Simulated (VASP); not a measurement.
Crystal: ZrP.

```
CELL_PARAMETERS angstrom
3.70871 0.00000 0.00000
-1.85435 3.21184 0.00000
0.00000 0.00000 12.56778
ATOMIC_POSITIONS crystal
Zr 0.33333 0.66667 0.38415
Zr 0.66667 0.33333 0.88415
Zr 0.66667 0.33333 0.61585
Zr 0.33333 0.66667 0.11585
P 0.66667 0.33333 0.25000
P 0.33333 0.66667 0.75000
P 0.00000 0.00000 0.50000
P 0.00000 0.00000 0.00000
```

The cell comes from a database or a generator and needn't be the stable form of this composition.

| Item | Value |
| --- | --- |
| Program | VASP 6.6.1 |
| Task | relaxation of cell and atoms |
| Functional | LDA |
| Potentials or basis | VASP PAW LDA potentials, release 64 (Zr_sv, P) |
| Cutoff | 600 eV |
| k mesh | 12 × 12 × 3 |
| Occupations | methfessel-paxton, width 0.1 eV |
| Spin | no spin polarisation |

At the start: pressure -6.7 GPa; volume 18.71 Å³/atom.

Where does the relaxation end?

Over 8 steps the energy falls by 19.6 meV/atom and the volume is 17.83 Å³/atom (-4.7 %); space group P6_3/mmc (No. 194, to 0.05 Å).

The path:
| step | energy change (eV) | largest force (eV/Å) | pressure (GPa) | volume (Å³) |
| --- | --- | --- | --- | --- |
| 1 | 0.0000 | 0.0877 | -6.72 | 149.70 |
| 2 | 0.1722 | 0.1236 | 11.92 | 133.34 |
| 3 | -0.1548 | 0.0177 | -0.12 | 142.76 |
| 4 | -0.1549 | 0.0158 | 0.02 | 142.62 |
| 5 | -0.1566 | 0.0112 | 0.01 | 142.58 |
| 6 | -0.1567 | 0.0221 | 0.02 | 142.57 |
| 7 | -0.1567 | 0.0206 | 0.02 | 142.57 |
| 8 | -0.1567 | 0.0017 | -0.01 | 142.61 |

Final structure:
```
Zr P
1.0
     3.64056    0.00000    0.00000
    -1.82028    3.15281    0.00000
     0.00000    0.00000   12.42426
Zr P
4 4
Direct
  0.33333 0.66667 0.38429
  0.66667 0.33333 0.88429
  0.66667 0.33333 0.61571
  0.33333 0.66667 0.11571
  0.66667 0.33333 0.25000
  0.33333 0.66667 0.75000
  0.00000 0.00000 0.50000
  0.00000 0.00000 0.00000
```

Timing: the LDA cell relaxation behind this (8 atoms in its input) took 8.3 min (wall time) on 2 MPI ranks of Intel Xeon Platinum 8488C (Sapphire Rapids). The command was `mpirun -np 2 vasp_std > vasp.out`. The host was shared, so the time is rough.
